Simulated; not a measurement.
The cell is COD entry 1533167, as deposited and not checked against the literature; nothing was relaxed.

Input and log of a run on CuF2: DFT, PBE, all-electron LAPW, scalar-relativistic.

```yaml
crystal:
  lattice:
    - [3.309, 0.0, 0.0]
    - [0.0, 4.569, 0.0]
    - [-2.77045, 0.0, 4.59082]
  atoms:
    - { symbol: Cu, position: [0.0, 0.0, 0.0] }
    - { symbol: Cu, position: [0.0, 0.5, 0.5] }
    - { symbol: F, position: [0.2558, 0.2968, 0.2951] }
    - { symbol: F, position: [0.7442, 0.7968, 0.2049] }
    - { symbol: F, position: [0.7442, 0.7032, 0.7049] }
    - { symbol: F, position: [0.2558, 0.2032, 0.7951] }
kpoints:
  mp_grid: { grid: [10, 6, 6] }
  band_path:
    path:
      - [0.0, 0.0, 0.0]
      - [0.0, 0.5, 0.0]
      - [0.0, 0.5, 0.5]
      - [0.0, 0.0, 0.5]
      - [0.0, 0.0, 0.0]
      - [-0.5, 0.0, 0.5]
      - [-0.5, 0.5, 0.5]
      - [0.0, 0.5, 0.0]
      - [-0.5, 0.5, 0.0]
    npoints: 8
scf:
  occupations: { method: fermi_dirac, width: 0.08 }
hamiltonian:
  xc: pbe
  pseudopotentials: { kind: all_electron, lapw: { basis_error: 0.001 } }
output:
  forces: true
  stress: true
  eigenvalues: true
  populations: true
  dos: { projected: true, de: 0.2, e_range: [-14, 8] }
```

What the program printed:

```
Cu: projections on atomic orbitals take those of the free atom 1s2 2s2 2p6 3s2 3p6 3d10 4s1, of charge +0.00 (hamiltonian.pseudopotentials.projection_atoms)
F: projections on atomic orbitals take those of the free atom 1s2 2s2 2p5, of charge +0.00 (hamiltonian.pseudopotentials.projection_atoms)
LAPW: plane waves up to 11.087 Å⁻¹, error target 1.0e-3 eV per atom; small_component_spin mean_spin; F in spheres of 0.871 Å, 9 of its electrons in bands, Dirac shells []; Cu in spheres of 1.046 Å, 19 of its electrons in bands, Dirac shells []
Engine: dft
Pseudopotentials: kind: all_electron
Pseudopotential: Cu, LAPW, valence charge 19, Koelling and Harmon's equation, gaussian nucleus
Pseudopotential: F, LAPW, valence charge 9, Koelling and Harmon's equation, gaussian nucleus
Functional definition: PBE
  parameter kappa = 0.804
  parameter beta = 0.06672455060314922
  exchange = pbe_x(kappa = kappa, mu = beta*pi^2/3)
  correlation = pbe_c(beta = beta)
Crystal: 6 atoms, lattice volume = 69.408 Å³
Basis set: ecut = 468.3389069804657 eV, 1595 PW (Γ), FFT grids on a1, a2, a1+a3, exchange–correlation at level 2
Bands: 45, of which v1, the nominal top of the filled ones, is band 37 counted from 1 (36 counted from 0)
Symmetry: 4 space group operations
Space group: P21/c (ITA 14), of the structure as read, at distance tolerance 4.1e-5 Å
k-points: 128 of 360
Non-local potential: Cu, projectors of the file, none
Non-local potential: F, projectors of the file, none
Initial density: superposition of atomic densities (chi_scale 0.1, normalization cell, long waves kept (reshape's long-wave potential 0.01 eV rms))
Initial wavefunctions: plane waves of lowest kinetic energy (no species holds an atomic orbital)
Functional: x = pbe(κ = 0.804, μ = 0.2195149727645171), c = pbe(β = 0.06672455060314922)
iter 1 solved again at ethr=1.23e-2 eV; its pass at ethr=1.00e-1 eV (dr2=9.11e0 eV) is discarded
SCF iter   1: F=—  HF=-100947.261981 eV  |F-HF|=—  |Δ(HF+E_count)|=         —  Δρ=1.06e-1  dr2=9.11e0  ethr=1.23e-2  ⟨swp⟩=2.0  Hψ=35946  notcnv=0
preconditioner: auto → LDOS  [metal: Δε(μ)=0.006 eV  Ē_g=15.587 eV  σ=0.080 eV  W_gap=0.02  n_scr=26 (ndim 8)  ℏωp=31.5 eV  f_vac=0.153  D(μ)=5.98/eV (n_scr^D=70)  β→1.0]
SCF iter   2: F=—  HF=-100942.904059 eV  |F-HF|=—  |Δ(HF+E_count)|=    4.36e0  Δρ=5.04e-2  dr2=1.92e0  ethr=1.23e-2  ⟨swp⟩=2.0  Hψ=17025  notcnv=0
SCF iter   3: F=—  HF=-100942.270488 eV  |F-HF|=—  |Δ(HF+E_count)|=   6.34e-1  Δρ=3.98e-2  dr2=1.15e0  ethr=2.60e-3  ⟨swp⟩=2.8  Hψ=17742  notcnv=0
iter 4 solved again at ethr=4.14e-5 eV; its pass at ethr=1.55e-3 eV (dr2=3.06e-2 eV) is discarded
SCF iter   4: F=—  HF=-100941.502795 eV  |F-HF|=—  |Δ(HF+E_count)|=   7.68e-1  Δρ=7.70e-3  dr2=3.06e-2  ethr=4.14e-5  ⟨swp⟩=2.0  Hψ=29791  notcnv=0
SCF iter   5: F=—  HF=-100941.443672 eV  |F-HF|=—  |Δ(HF+E_count)|=         —  Δρ=2.28e-3  dr2=1.97e-3  ethr=4.13e-5  ⟨swp⟩=3.0  Hψ=19051  notcnv=0
the basis was enlarged: its passes take 914.1 KiB over the memory plan, 2 of 2 planned eigensolver slots
SCF iter   6: F=—  HF=-100941.449308 eV  |F-HF|=—  |Δ(HF+E_count)|=   5.64e-3  Δρ=4.40e-4  dr2=9.10e-5  ethr=2.66e-6  ⟨swp⟩=3.0  Hψ=17518  notcnv=0
SCF iter   7: F=—  HF=-100941.449393 eV  |F-HF|=—  |Δ(HF+E_count)|=   8.48e-5  Δρ=1.19e-4  dr2=5.10e-6  ethr=1.23e-7  ⟨swp⟩=3.0  Hψ=17297  notcnv=0
SCF iter   8: F=—  HF=-100941.449384 eV  |F-HF|=—  |Δ(HF+E_count)|=   8.68e-6  Δρ=4.39e-5  dr2=7.98e-7  ethr=6.89e-9  ⟨swp⟩=2.0  Hψ=16640  notcnv=0
SCF iter   9: F=-100941.449385 eV  HF=-100941.449385 eV  |F-HF|=3.69e-8  |Δ(HF+E_count)|=   1.42e-6  Δρ=7.89e-6  dr2=2.11e-8  ethr=1.08e-9  ⟨swp⟩=3.0  Hψ=17853  notcnv=0
SCF 1 converged in 9 iterations: F = -100941.449385 eV  dr2 = 2.11e-8
NSCF: frozen V_eff on 65 k-points
SCF converged after 9 iterations
Free energy (F): -100941.449385 eV
Harris-Foulkes:  -100941.449385 eV  (|F-HF|=3.69e-8)
Internal energy: -100941.354748 eV  (E = F + TS)
E sigma→0 (E₀):  -100941.402067 eV
Entropy (-TS):   -0.094637 eV (-15.773 meV/atom)
Fermi energy:    6.149575 eV
--- Per-component energies (eV) ---
  E_band       = -6376.434556
  E_kinetic    = 102484.871079
  E_xc         = -4810.681628
  E_electrostatic = -198615.544199  (all electrons and nuclei)
  E_smearing   = -0.094637  (= −TS)
  E_closure    = 0.000000  (closes the sum)
  E_atoms      = -100917.793105  (free atoms, spherical and without spin; not in F)
  Σ components = -100941.449385   (vs F -100941.449385, Δ=0.00e0)
  Basis errors (estimates in eV, not in F): energy 4.8e-4 per atom: plane waves 4.4e-4 (2.6e-4 summed), levels above the bands 2.5e-68, relativity 2.2e-7, radial functions 4.1e-5, core shells 1.5e-8; eigenvalues (radial functions only) 4.7e-6; not estimated: angular momenta, meshes, grids; target (lapw.basis_error) 1.0e-3; muffin-tin radii F 0.871 Å, Cu 1.046 Å
--- Forces (eV/Å), atoms counted from 1 ---
  atom   1  Cu    -0.00000000    -0.00000000     0.00000000
  atom   2  Cu     0.00000000     0.00000000    -0.00000000
  atom   3  F     -0.01374508    -0.02399947    -0.02382871
  atom   4  F      0.01374508    -0.02399947     0.02382871
  atom   5  F      0.01374508     0.02399947     0.02382871
  atom   6  F     -0.01374508     0.02399947    -0.02382871
  max |Σ_I F_I| component: 3.47e-18 eV/Å
--- Stress (GPa, compression-positive) ---
        3.185286      -0.000000      -0.442064
       -0.000000       4.082794       0.000000
       -0.442064       0.000000       4.130225
  P = ⅓ Tr σ = 3.7994 GPa (37.994 kbar)
--- Band table (eV; the first three rows and the last of 128) ---
  k-point 0: bands = ["-648.2962", "-648.2962", "-648.2962", "-648.2962", "-105.7056", "-105.7055", "-63.3240", "-63.3234", "-63.2775", "-63.2764", "-62.6604", "-62.6604", "-17.2419", "-16.4950", "-16.4897", "-16.4145", "-1.1930", "-0.0562", "0.6160", "0.9293", "1.1940", "1.2316", "1.2462", "1.8108", "2.7458", "3.0825", "3.0849", "3.3475", "4.2381", "4.4119", "4.4529", "4.5532", "4.7030", "4.9925", "5.2989", "5.9047", "6.0595", "6.8872", "9.3759", "14.8244", "14.9618", "15.7285", "18.8919", "19.4937", "19.9979"]
  k-point 1: bands = ["-648.2962", "-648.2962", "-648.2962", "-648.2962", "-105.7056", "-105.7055", "-63.3240", "-63.3234", "-63.2775", "-63.2765", "-62.6604", "-62.6604", "-17.1975", "-16.5623", "-16.4820", "-16.4057", "-1.0517", "-0.0159", "0.6789", "0.8948", "1.0829", "1.2178", "1.3314", "1.7647", "2.5934", "2.7861", "3.0056", "3.3197", "4.3629", "4.4682", "4.5904", "4.6064", "4.7461", "5.0532", "5.2540", "5.8626", "6.0338", "6.7823", "9.7510", "14.3211", "14.9946", "16.0205", "19.1263", "19.1513", "19.9049"]
  k-point 2: bands = ["-648.2962", "-648.2962", "-648.2962", "-648.2962", "-105.7056", "-105.7055", "-63.3239", "-63.3236", "-63.2773", "-63.2767", "-62.6604", "-62.6604", "-17.0738", "-16.7126", "-16.4615", "-16.4124", "-0.6676", "0.0442", "0.6815", "0.7440", "1.0515", "1.2469", "1.4271", "1.7645", "2.1145", "2.3357", "2.9497", "3.2039", "4.5750", "4.5997", "4.6718", "4.7426", "4.8339", "5.0971", "5.3765", "5.7685", "5.9918", "6.4906", "10.7032", "13.1941", "15.4316", "16.1488", "18.8131", "19.1676", "20.4000"]
  k-point 127: bands = ["-648.2962", "-648.2962", "-648.2962", "-648.2962", "-105.7055", "-105.7055", "-63.3238", "-63.3238", "-63.2779", "-63.2779", "-62.6611", "-62.6611", "-16.6335", "-16.6335", "-16.5807", "-16.5807", "-0.2520", "-0.2520", "0.4815", "0.4815", "0.8421", "0.8421", "1.5302", "1.5302", "2.2710", "2.2710", "2.8674", "2.8674", "4.4151", "4.4151", "4.6841", "4.6841", "4.9842", "4.9842", "5.1350", "5.1350", "6.4457", "6.4457", "14.7273", "14.7273", "15.3934", "15.3934", "18.9705", "18.9705", "19.5274"]
--- Löwdin populations: 6 sites ---
  site symbol       q [e]
     0     Cu     27.7107
     1     Cu     27.7107
     2      F      9.5822
     3      F      9.5822
     4      F      9.5822
     5      F      9.5822
  spilling = 0.002655 (of n_electrons = 94.000000)
```

The run behind this (6 atoms in its input) took 2.7 min on 2 threads (processor not recorded). The program was a development build.
